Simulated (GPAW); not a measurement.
# SrFeO3 (Pm-3m) in GPAW: a series of runs

The runs below take SrFeO3 through band structure, with PBEsol+U.

Everything below comes from runs of GPAW 26.7.0. Logs are shortened: lines on timing, memory, paths and dates and some standing lists are left out, and cuts for length are marked. The log counts tension as positive stress, the text compression.

## Step 1: Starting point

Symmetry: Pm-3m, No. 221, cubic system. Conventional cell: a = 3.829 Å, b = 3.829 Å, c = 3.829 Å, α = 90.00°, β = 90.00°, γ = 90.00°. Sr (site symmetry m-3m) is surrounded by 12 O at 2.71 Å. Fe (site symmetry m-3m) has 6 O at 1.91 Å as nearest neighbours. O (site symmetry 4/mmm) has 2 Fe at 1.91 Å as nearest neighbours.

The cell is a database's computed one.

## Step 2: Band structure, PBEsol+U, collinear spin, ferromagnetic start

run.py reads:

```python
from ase import Atoms
from ase.dft.bandgap import bandgap
from ase.io import write
from ase.units import GPa
from gpaw import GPAW, PW, setup_paths

setup_paths.insert(0, '.')

atoms = Atoms(['Sr', 'Fe', 'O', 'O', 'O'],
              cell=[[3.8288137933, 0.0, 0.0],
                    [0.0, 3.8288137933, 0.0],
                    [0.0, 0.0, 3.8288137933]],
              scaled_positions=[[0.0, 0.0, 0.0],
                                [0.5, 0.5, 0.5],
                                [0.5, 0.5, 0.0],
                                [0.5, 0.0, 0.5],
                                [0.0, 0.5, 0.5]],
              pbc=True)
atoms.set_initial_magnetic_moments([0.0, 3.0, 0.0, 0.0, 0.0])

calc = GPAW(mode=PW(800),
            xc='PBEsol',
            kpts={'size': (6, 6, 6), 'gamma': True},
            occupations={'name': 'fermi-dirac', 'width': 0.05},
            setups={'Fe': ':d,1.0'},
            nbands=33,
            convergence={'density': 1e-05, 'energy': 1e-05},
            maxiter=150,
            txt='gpaw.txt')
atoms.calc = calc
energy = atoms.get_potential_energy()
forces = atoms.get_forces()
stress = atoms.get_stress()
calc.write('gs.gpw')
write('result.traj', atoms)
print(f'Energy: {energy:.6f} eV')
print('Forces (eV/A):')
print(forces.round(4))
print('Stress (GPa):', (stress / GPa).round(3))
print('Moments:', calc.get_magnetic_moments().round(3))
print('Fermi level:', round(calc.get_fermi_level(), 4), 'eV')
print(f'Gap: {bandgap(calc)[0]:.4f} eV, direct: {bandgap(calc, direct=True)[0]:.4f} eV')

path = atoms.cell.bandpath('GXMGRX,MR', npoints=60, eps=1e-4)
bs_calc = calc.fixed_density(kpts=path, symmetry='off', nbands=48,
                             convergence={'bands': 'CBM+6.0', 'eigenstates': 1e-6}, txt='bands.txt')
bs = bs_calc.band_structure()
bs.write('bs.json')
print(f'Gap on the path: {bandgap(bs_calc)[0]:.4f} eV')
```

Potentials or basis: PAW data sets generated in the run's folder for this functional, pw.

The run is started by

```bash
$ gpaw-setup -f PBEsol Fe O Sr
$ OMP_NUM_THREADS=1 python run.py
```

gpaw.txt:

```text
__  _  _
 | _ |_)|_||  |
 |__||  | ||/\| - 26.7.0

Input parameters:
  mode=PW(ecut=800.0),
  convergence={'density': 1e-05, 'energy': 1e-05},
  kpts=MonkhorstPack(size=(6, 6, 6), gamma=True),
  maxiter=150,
  nbands=33,
  occupations=Occupations(name='fermi-dirac', width=0.05),
  setups={'Fe': ':d,1.0'},
  xc=XC(name='PBEsol')

Diagonalizing LCAO Hamiltonian
Converting LCAO to pw mode
   .--------.
  /|        |
 * |        |
 | |        |
 |O|   Fe   |
 | .-O------.
 |/    O   /
 Sr-------*

Atoms  # Å, Bohr magnetons
|   | symbol |        x |        y |        z |    initial magnetic moments |
|---|--------|----------|----------|----------|-----------------------------|
| 0 |     Sr | 0.000000 | 0.000000 | 0.000000 | ( 0.0000,  0.0000,  0.0000) |
| 1 |     Fe | 1.914407 | 1.914407 | 1.914407 | ( 0.0000,  0.0000,  3.0000) |
| 2 |      O | 1.914407 | 1.914407 | 0.000000 | ( 0.0000,  0.0000,  0.0000) |
| 3 |      O | 1.914407 | 0.000000 | 1.914407 | ( 0.0000,  0.0000,  0.0000) |
| 4 |      O | 0.000000 | 1.914407 | 1.914407 | ( 0.0000,  0.0000,  0.0000) |

Unit cell  # Å
| periodic |        x |        y |        z |  lengths |    angles |
|----------|----------|----------|----------|----------|-----------|
|      yes | 3.828814 | 0.000000 | 0.000000 | 3.828814 | 90.000000 |
|      yes | 0.000000 | 3.828814 | 0.000000 | 3.828814 | 90.000000 |
|      yes | 0.000000 | 0.000000 | 3.828814 | 3.828814 | 90.000000 |

Number of symmetries: 48
Symmetry operations  # r_c * U_cc + t_c -> r_c
|    | kind |            matrix            |
|----|------|------------------------------|
|  0 |  E   |  1, 0, 0,  0, 1, 0,  0, 0, 1 |
|  1 |  σ   |  1, 0, 0,  0, 1, 0,  0, 0,-1 |
|  2 |  σ   |  1, 0, 0,  0, 0, 1,  0, 1, 0 |
|  3 |  C4  |  1, 0, 0,  0, 0, 1,  0,-1, 0 |
|  4 |  C4  |  1, 0, 0,  0, 0,-1,  0, 1, 0 |
|  5 |  σ   |  1, 0, 0,  0, 0,-1,  0,-1, 0 |
|  6 |  σ   |  1, 0, 0,  0,-1, 0,  0, 0, 1 |
|  7 |  C2  |  1, 0, 0,  0,-1, 0,  0, 0,-1 |
|  8 |  σ   |  0, 1, 0,  1, 0, 0,  0, 0, 1 |
|  9 |  C2  |  0, 1, 0,  1, 0, 0,  0, 0,-1 |
| 10 |  C3  |  0, 1, 0,  0, 0, 1,  1, 0, 0 |
| 11 |  S6  |  0, 1, 0,  0, 0, 1, -1, 0, 0 |
| 12 |  S6  |  0, 1, 0,  0, 0,-1,  1, 0, 0 |
| 13 |  C3  |  0, 1, 0,  0, 0,-1, -1, 0, 0 |
| 14 |  C4  |  0, 1, 0, -1, 0, 0,  0, 0, 1 |
| 15 |  S4  |  0, 1, 0, -1, 0, 0,  0, 0,-1 |
| 16 |  C3  |  0, 0, 1,  1, 0, 0,  0, 1, 0 |
| 17 |  S6  |  0, 0, 1,  1, 0, 0,  0,-1, 0 |
| 18 |  σ   |  0, 0, 1,  0, 1, 0,  1, 0, 0 |
| 19 |  C4  |  0, 0, 1,  0, 1, 0, -1, 0, 0 |
| 20 |  C2  |  0, 0, 1,  0,-1, 0,  1, 0, 0 |
| 21 |  S4  |  0, 0, 1,  0,-1, 0, -1, 0, 0 |
| 22 |  S6  |  0, 0, 1, -1, 0, 0,  0, 1, 0 |
| 23 |  C3  |  0, 0, 1, -1, 0, 0,  0,-1, 0 |
| 24 |  S6  |  0, 0,-1,  1, 0, 0,  0, 1, 0 |
| 25 |  C3  |  0, 0,-1,  1, 0, 0,  0,-1, 0 |
| 26 |  C4  |  0, 0,-1,  0, 1, 0,  1, 0, 0 |
| 27 |  σ   |  0, 0,-1,  0, 1, 0, -1, 0, 0 |
| 28 |  S4  |  0, 0,-1,  0,-1, 0,  1, 0, 0 |
| 29 |  C2  |  0, 0,-1,  0,-1, 0, -1, 0, 0 |
| 30 |  C3  |  0, 0,-1, -1, 0, 0,  0, 1, 0 |
| 31 |  S6  |  0, 0,-1, -1, 0, 0,  0,-1, 0 |
| 32 |  C4  |  0,-1, 0,  1, 0, 0,  0, 0, 1 |
| 33 |  S4  |  0,-1, 0,  1, 0, 0,  0, 0,-1 |
| 34 |  S6  |  0,-1, 0,  0, 0, 1,  1, 0, 0 |
| 35 |  C3  |  0,-1, 0,  0, 0, 1, -1, 0, 0 |
| 36 |  C3  |  0,-1, 0,  0, 0,-1,  1, 0, 0 |
| 37 |  S6  |  0,-1, 0,  0, 0,-1, -1, 0, 0 |
| 38 |  σ   |  0,-1, 0, -1, 0, 0,  0, 0, 1 |
| 39 |  C2  |  0,-1, 0, -1, 0, 0,  0, 0,-1 |
| 40 |  σ   | -1, 0, 0,  0, 1, 0,  0, 0, 1 |
| 41 |  C2  | -1, 0, 0,  0, 1, 0,  0, 0,-1 |
| 42 |  C2  | -1, 0, 0,  0, 0, 1,  0, 1, 0 |
| 43 |  S4  | -1, 0, 0,  0, 0, 1,  0,-1, 0 |
| 44 |  S4  | -1, 0, 0,  0, 0,-1,  0, 1, 0 |
| 45 |  C2  | -1, 0, 0,  0, 0,-1,  0,-1, 0 |
| 46 |  C2  | -1, 0, 0,  0,-1, 0,  0, 0, 1 |
| 47 |  i   | -1, 0, 0,  0,-1, 0,  0, 0,-1 |

BZ-sampling:
  Number of BZ points: 216
  Number of IBZ points: 20

  Monkhorst-Pack size: [6, 6, 6]
  Monkhorst-Pack shift: [0.08333333333333333, 0.08333333333333333, 0.08333333333333333]

K-points  # in reciprocal-cell coordinates
[... 54 lines left out ...]

    Using partial waves for Fe as LCAO basis

  O:
    name:    Oxygen
    Z:       8.0
    valence: 6
    core:    2
    charge:  0.0  # [|e|]
    compensation charges:
      type: gauss
      rc: 0.21  # [Å]
      lmax: 2
    cutoffs:
      filter: 1.17  # [Å]
      core: 0.83  # [Å]
    projectors
    | kind |    occ | energy [eV] | rcut [Å] |
    |------|--------|-------------|----------|
    |   2s |  2.000 |     -23.808 |    0.688 |
    |   2p |  4.000 |      -8.972 |    0.598 |
    |    s |        |       3.404 |    0.688 |
    |    p |        |      18.239 |    0.598 |
    |    d |        |       0.000 |    0.619 |

    Using partial waves for O as LCAO basis

Reference energy: -127133.636055  # eV

eigensolver:
  PPCG
  Converge bands: occupied
  niter=2

density mixing:
  MSR1-Mixer
  Pratt-step length: 0.05
  Maximum mixing coefficient: 0.75
  Old densities: 10
  SVD Regularization: 0.005
  Good broyden scale: 1.0
  Trust region scale: 1.0
  Backstep threshold: 4.0
  History deletion threshold: 6.0
  Fourier metric: weight=20.0, sigma=0.015

occupation numbers:
  Fermi-Dirac:
    width: 0.0500  # eV

poisson solver:
  ecut: 6400.0  # eV

xc functional:
  name: PBEsol with 2 nearest neighbor stencil

convergence criteria:
- Maximum integral of absolute [dens]ity change: 1e-05 electrons / valence electron
- Maximum [total energy] change in last 3 cyles: 1e-05 eV / valence electron
- Maximum integral of absolute [eigenst]ate change: 4e-08 eV^2 / valence electron
maximum number of iterations: 150

SCF iterations
|iter     | |      energy | eigst |  dens |  magmom |
|---------|-|-------------|-------|-------|---------|
|iter:   1| |  -41.444460 | +0.27 |       |  +3.0065|
|iter:   2| |  -39.659074 | -1.70 | -0.78 |  +3.0550|
|iter:   3| |  -37.868963 | -1.01 | -0.85 |  +3.3623|
|iter:   4| |  -37.577088 | -1.75 | -1.11 |  +3.3591|
|iter:   5| |  -37.462706 | -2.43 | -1.28 |  +3.5139|
|iter:   6| |  -37.505986 | -2.79 | -1.62 |  +3.8235|
|iter:   7| |  -37.502516 | -3.98 | -2.21 |  +3.8239|
|iter:   8| |  -37.502699 | -5.40 | -2.71 |  +3.8260|
|iter:   9| |  -37.502704c| -5.71 | -2.99 |  +3.8320|
|iter:  10| |  -37.502706c| -7.47c| -3.86 |  +3.8317|
|iter:  11| |  -37.502705c| -7.86c| -4.37 |  +3.8314|
|iter:  12| |  -37.502705c| -8.23c| -4.98 |  +3.8314|
|iter:  13| |  -37.502705c| -9.33c| -5.81c|  +3.8314|

Converged in 13 steps
Energy contributions relative to reference atoms: (reference = -127133.636055)

Energy contributions:
  Kinetic:          28.655614
  Coulomb:         -27.371812
  Zero:              0.511700
  External:          0.000000
  Xc:              -39.293297
  Entropy:          -0.009822
  Spinorbit:         0.000000
  ----------------------------
  Free energy:     -37.507616
  Extrapolated:    -37.502705

dipole moment: (-25.776216, -25.776216, -25.776216)  # |e|*Ang

Total magnetic moment: (0.000000, 0.000000, 3.831449)

Local magnetic moments
|        x |        y |        z |
|----------|----------|----------|
| 0.000000 | 0.000000 | 0.008475 |  # Sr   0
| 0.000000 | 0.000000 | 3.189310 |  # Fe   1
| 0.000000 | 0.000000 | 0.116811 |  # O    2
| 0.000000 | 0.000000 | 0.116811 |  # O    3
| 0.000000 | 0.000000 | 0.116811 |  # O    4

Fermi level: 7.003
Eigenvalues  # (at kpt = [0.000, 0.000, 0.000])
| band index |      eig [eV] | occ [0-1] |      eig [eV] | occ [0-1] |
|------------|---------------|-----------|---------------|-----------|
|          0 |       -25.729 |     1.000 |       -25.719 |     1.000 |
|        ... |               |           |               |           |
|         12 |         2.497 |     1.000 |         5.429 |     1.000 |
|         13 |         4.168 |     1.000 |         6.116 |     1.000 |
|         14 |         4.168 |     1.000 |         6.116 |     1.000 |
|         15 |         5.049 |     1.000 |         6.116 |     1.000 |
|         16 |         5.049 |     1.000 |         6.632 |     0.999 |
|         17 |         5.049 |     1.000 |         6.632 |     0.999 |
[... 8 lines left out ...]
|         26 |        14.758 |     0.000 |        14.961 |     0.000 |
|         27 |        17.581 |     0.000 |        18.616 |     0.000 |
|        ... |               |           |               |           |
|         32 |        26.126 |     0.000 |        26.883 |     0.000 |

No gap
No difference between direct/indirect transitions

Forces  # eV/Ang
|        x |        y |        z |
|----------|----------|----------|
| -0.00000 | -0.00000 | -0.00000 |  # Sr   0
| -0.00000 | -0.00000 | -0.00000 |  # Fe   1
|  0.00000 |  0.00000 |  0.00000 |  # O    2
|  0.00000 |  0.00000 |  0.00000 |  # O    3
|  0.00000 | -0.00000 | -0.00000 |  # O    4

Stress tensor  # eV/Ang^3
|         x |         y |        z |
|-----------|-----------|----------|
|  0.003887 | -0.000000 | 0.000000 |
| -0.000000 |  0.003887 | 0.000000 |
|  0.000000 |  0.000000 | 0.003887 |

# Writing to gs.gpw (mode='')
```

Wall time 6.3 min (1 thread of Intel Xeon at 2.50GHz (Skylake/Cascade Lake), shared host); peak memory 0.61 GiB.

Results:

* Free energy: -37.5076 eV
* Pressure: -0.6 GPa
* Band gap along the path: none (metal or under the smearing width)
* Net moment: 3.83 μB per cell
* Site moments: Sr +0.01; Fe +3.19; O +0.12 μB

Levels at the corners of the path, in eV from the Fermi level:
Spin up:
```csv
point,band 17,band 18,band 19,band 20,band 21,band 22,band 23
Γ,-1.95,-1.95,-1.17,-1.17,-1.17,5.04,5.04
X,-1.70,-1.70,-1.16,-1.16,0.15,7.03,7.26
M,-1.51,-1.51,-1.47,-0.83,2.46,7.81,8.02
Γ,-1.95,-1.95,-1.17,-1.17,-1.17,5.04,5.04
R,-0.74,-0.74,-0.74,2.47,2.47,6.69,6.69
X,-1.70,-1.70,-1.16,-1.16,0.15,7.03,7.26
M,-1.51,-1.51,-1.47,-0.83,2.46,7.81,8.02
R,-0.74,-0.74,-0.74,2.47,2.47,6.69,6.69
```
Spin down:
| point | band 12 | band 13 | band 14 | band 15 | band 16 | band 17 | band 18 | band 19 | band 20 | band 21 |
| --- | --- | --- | --- | --- | --- | --- | --- | --- | --- | --- |
| Γ | -1.57 | -1.57 | -0.89 | -0.89 | -0.89 | -0.37 | -0.37 | -0.37 | 0.79 | 0.79 |
| X | -2.99 | -2.99 | -2.45 | -1.42 | -1.42 | -0.30 | 0.81 | 1.35 | 1.35 | 2.78 |
| M | -3.50 | -3.50 | -1.99 | -1.99 | -0.42 | 1.27 | 1.27 | 1.42 | 1.63 | 4.69 |
| Γ | -1.57 | -1.57 | -0.89 | -0.89 | -0.89 | -0.37 | -0.37 | -0.37 | 0.79 | 0.79 |
| R | -4.26 | -4.26 | -0.33 | -0.33 | -0.33 | 1.66 | 1.66 | 1.66 | 4.70 | 4.70 |
| X | -2.99 | -2.99 | -2.45 | -1.42 | -1.42 | -0.30 | 0.81 | 1.35 | 1.35 | 2.78 |
| M | -3.50 | -3.50 | -1.99 | -1.99 | -0.42 | 1.27 | 1.27 | 1.42 | 1.63 | 4.69 |
| R | -4.26 | -4.26 | -0.33 | -0.33 | -0.33 | 1.66 | 1.66 | 1.66 | 4.70 | 4.70 |

Caveat: a cell with one magnetic atom can't hold antiferromagnetic order, which such compounds often take. The state reached can hang on the start; a lower one may exist.

## Step 3: Band structure, PBEsol+U, collinear spin, ferromagnetic start

run.py, as its differences from that of step 2:

```diff
@@ -24,3 +24,3 @@
             occupations={'name': 'fermi-dirac', 'width': 0.05},
-            setups={'Fe': ':d,1.0'},
+            setups={'Fe': ':d,2.0'},
             nbands=33,
```

Potentials or basis: PAW data sets generated in the run's folder for this functional, pw.

The run is started by

```bash
$ gpaw-setup -f PBEsol Fe O Sr
$ OMP_NUM_THREADS=1 python run.py
```

Run time: 6.1 min. Hardware: 1 thread of Intel Xeon at 2.50GHz (Skylake/Cascade Lake), shared host; peak memory 0.61 GiB.

It converged, with:

| Item | Value |
| --- | --- |
| Free energy | -37.0020 eV |
| Pressure | 1.3 GPa |
| Band gap along the path | none (metal or under the smearing width) |
| Net moment | 4.01 μB per cell |
| Site moments | Sr +0.01; Fe +3.45; O +0.10 μB |

Levels at the corners of the path, in eV from the Fermi level:
Spin up:
| point | band 18 | band 19 | band 20 | band 21 | band 22 | band 23 |
| --- | --- | --- | --- | --- | --- | --- |
| Γ | -1.67 | -0.89 | -0.89 | -0.89 | 5.30 | 5.30 |
| X | -1.42 | -1.10 | -1.10 | -0.04 | 7.29 | 7.53 |
| M | -1.51 | -1.51 | -0.54 | 2.35 | 8.07 | 8.28 |
| Γ | -1.67 | -0.89 | -0.89 | -0.89 | 5.30 | 5.30 |
| R | -0.45 | -0.45 | 2.36 | 2.36 | 6.93 | 6.93 |
| X | -1.42 | -1.10 | -1.10 | -0.04 | 7.29 | 7.53 |
| M | -1.51 | -1.51 | -0.54 | 2.35 | 8.07 | 8.28 |
| R | -0.45 | -0.45 | 2.36 | 2.36 | 6.93 | 6.93 |
Spin down:
| point | band 12 | band 13 | band 14 | band 15 | band 16 | band 17 | band 18 | band 19 | band 20 | band 21 |
| --- | --- | --- | --- | --- | --- | --- | --- | --- | --- | --- |
| Γ | -1.34 | -1.34 | -0.66 | -0.66 | -0.66 | 0.15 | 0.15 | 0.15 | 1.19 | 1.19 |
| X | -2.68 | -2.68 | -2.21 | -1.19 | -1.19 | 0.22 | 1.20 | 1.82 | 1.82 | 3.14 |
| M | -3.20 | -3.20 | -1.75 | -1.75 | -0.18 | 1.76 | 1.76 | 1.93 | 2.01 | 5.04 |
| Γ | -1.34 | -1.34 | -0.66 | -0.66 | -0.66 | 0.15 | 0.15 | 0.15 | 1.19 | 1.19 |
| R | -3.97 | -3.97 | -0.09 | -0.09 | -0.09 | 2.16 | 2.16 | 2.16 | 5.05 | 5.05 |
| X | -2.68 | -2.68 | -2.21 | -1.19 | -1.19 | 0.22 | 1.20 | 1.82 | 1.82 | 3.14 |
| M | -3.20 | -3.20 | -1.75 | -1.75 | -0.18 | 1.76 | 1.76 | 1.93 | 2.01 | 5.04 |
| R | -3.97 | -3.97 | -0.09 | -0.09 | -0.09 | 2.16 | 2.16 | 2.16 | 5.05 | 5.05 |

Caveat: a cell with one magnetic atom can't hold antiferromagnetic order, which such compounds often take. The state reached can hang on the start; a lower one may exist.

## Step 4: Band structure, PBEsol+U, collinear spin, ferromagnetic start

run.py, as its differences from that of step 3:

```diff
@@ -24,3 +24,3 @@
             occupations={'name': 'fermi-dirac', 'width': 0.05},
-            setups={'Fe': ':d,2.0'},
+            setups={'Fe': ':d,3.0'},
             nbands=33,
```

The run is started by

```bash
$ gpaw-setup -f PBEsol Fe O Sr
$ OMP_NUM_THREADS=1 python run.py
```

It took 6.1 min on 1 thread of Intel Xeon at 2.50GHz (Skylake/Cascade Lake), shared host; peak memory 0.61 GiB.

It converged, with:

```yaml
Free_energy: -36.5803 eV
Pressure: 2.5 GPa
Band_gap_along_the_path: none (metal or under the smearing width)
Net_moment: 4.07 μB per cell
Site_moments: Sr +0.01; Fe +3.60; O +0.08 μB
```

Levels at the corners of the path, in eV from the Fermi level:
Spin up:
| point | band 17 | band 18 | band 19 | band 20 | band 21 | band 22 | band 23 |
| --- | --- | --- | --- | --- | --- | --- | --- |
| Γ | -1.53 | -1.53 | -0.75 | -0.75 | -0.75 | 5.43 | 5.43 |
| X | -1.28 | -1.28 | -1.09 | -1.09 | -0.26 | 7.43 | 7.66 |
| M | -1.92 | -1.54 | -1.54 | -0.39 | 2.20 | 8.20 | 8.42 |
| Γ | -1.53 | -1.53 | -0.75 | -0.75 | -0.75 | 5.43 | 5.43 |
| R | -0.30 | -0.30 | -0.30 | 2.21 | 2.21 | 7.05 | 7.05 |
| X | -1.28 | -1.28 | -1.09 | -1.09 | -0.26 | 7.43 | 7.66 |
| M | -1.92 | -1.54 | -1.54 | -0.39 | 2.20 | 8.20 | 8.42 |
| R | -0.30 | -0.30 | -0.30 | 2.21 | 2.21 | 7.05 | 7.05 |
Spin down:
| point | band 12 | band 13 | band 14 | band 15 | band 16 | band 17 | band 18 | band 19 | band 20 | band 21 |
| --- | --- | --- | --- | --- | --- | --- | --- | --- | --- | --- |
| Γ | -1.23 | -1.23 | -0.56 | -0.56 | -0.56 | 0.59 | 0.59 | 0.59 | 1.54 | 1.54 |
| X | -2.50 | -2.50 | -2.11 | -1.09 | -1.09 | 0.67 | 1.55 | 2.21 | 2.21 | 3.42 |
| M | -3.03 | -3.03 | -1.64 | -1.64 | -0.07 | 2.16 | 2.16 | 2.33 | 2.37 | 5.31 |
| Γ | -1.23 | -1.23 | -0.56 | -0.56 | -0.56 | 0.59 | 0.59 | 0.59 | 1.54 | 1.54 |
| R | -3.80 | -3.80 | 0.02 | 0.02 | 0.02 | 2.58 | 2.58 | 2.58 | 5.31 | 5.31 |
| X | -2.50 | -2.50 | -2.11 | -1.09 | -1.09 | 0.67 | 1.55 | 2.21 | 2.21 | 3.42 |
| M | -3.03 | -3.03 | -1.64 | -1.64 | -0.07 | 2.16 | 2.16 | 2.33 | 2.37 | 5.31 |
| R | -3.80 | -3.80 | 0.02 | 0.02 | 0.02 | 2.58 | 2.58 | 2.58 | 5.31 | 5.31 |

Caveat: a cell with one magnetic atom can't hold antiferromagnetic order, which such compounds often take. The state reached can hang on the start; a lower one may exist.

## Step 5: Band structure, PBEsol+U, collinear spin, ferromagnetic start

run.py, as its differences from that of step 4:

```diff
@@ -24,3 +24,3 @@
             occupations={'name': 'fermi-dirac', 'width': 0.05},
-            setups={'Fe': ':d,3.0'},
+            setups={'Fe': ':d,4.0'},
             nbands=33,
```

The run is started by

```bash
$ gpaw-setup -f PBEsol Fe O Sr
$ OMP_NUM_THREADS=1 python run.py
```

Wall time 5.9 min (1 thread of Intel Xeon at 2.50GHz (Skylake/Cascade Lake), shared host); peak memory 0.61 GiB.

The run converged. Its results:

```yaml
Free_energy: -36.2148 eV
Pressure: 3.7 GPa
Band_gap_along_the_path: none (metal or under the smearing width)
Net_moment: 4.08 μB per cell
Site_moments: Sr +0.01; Fe +3.73; O +0.06 μB
```

Levels at the corners of the path, in eV from the Fermi level:
Spin up:
```tsv
point	band 17	band 18	band 19	band 20	band 21	band 22	band 23
Γ	-1.45	-1.45	-0.68	-0.68	-0.68	5.48	5.48
X	-1.22	-1.22	-1.13	-1.13	-0.54	7.49	7.72
M	-1.86	-1.61	-1.61	-0.31	1.98	8.25	8.47
Γ	-1.45	-1.45	-0.68	-0.68	-0.68	5.48	5.48
R	-0.23	-0.23	-0.23	1.99	1.99	7.09	7.09
X	-1.22	-1.22	-1.13	-1.13	-0.54	7.49	7.72
M	-1.86	-1.61	-1.61	-0.31	1.98	8.25	8.47
R	-0.23	-0.23	-0.23	1.99	1.99	7.09	7.09
```
Spin down:
```csv
point,band 14,band 15,band 16,band 17,band 18,band 19
Γ,-0.55,-0.55,-0.55,0.96,0.96,0.96
X,-2.08,-1.08,-1.08,1.05,1.83,2.54
M,-1.62,-1.62,-0.05,2.51,2.51,2.57
Γ,-0.55,-0.55,-0.55,0.96,0.96,0.96
R,0.04,0.04,0.04,2.94,2.94,2.94
X,-2.08,-1.08,-1.08,1.05,1.83,2.54
M,-1.62,-1.62,-0.05,2.51,2.51,2.57
R,0.04,0.04,0.04,2.94,2.94,2.94
```

Caveat: a cell with one magnetic atom can't hold antiferromagnetic order, which such compounds often take.

## Step 6: Overview

| U | pressure (GPa) | moment (μB) |
| --- | --- | --- |
| Fe d U = 1 eV | -0.6 | 3.83 |
| Fe d U = 2 eV | 1.3 | 4.01 |
| Fe d U = 3 eV | 2.5 | 4.07 |
| Fe d U = 4 eV | 3.7 | 4.08 |

Alike in all rows: task band structure; level PBEsol+U; potentials or basis PAW data sets generated in the run's folder for this functional, pw; spin collinear, ferromagnetic start; cell as given; k mesh 6 × 6 × 6; cutoff (eV) 800; smearing fermi-dirac 0.05 eV.

Caveats: a cell with one magnetic atom can't hold antiferromagnetic order, which such compounds often take.

Total energies depend on the potentials used, so only differences within one code and one set of settings carry meaning.
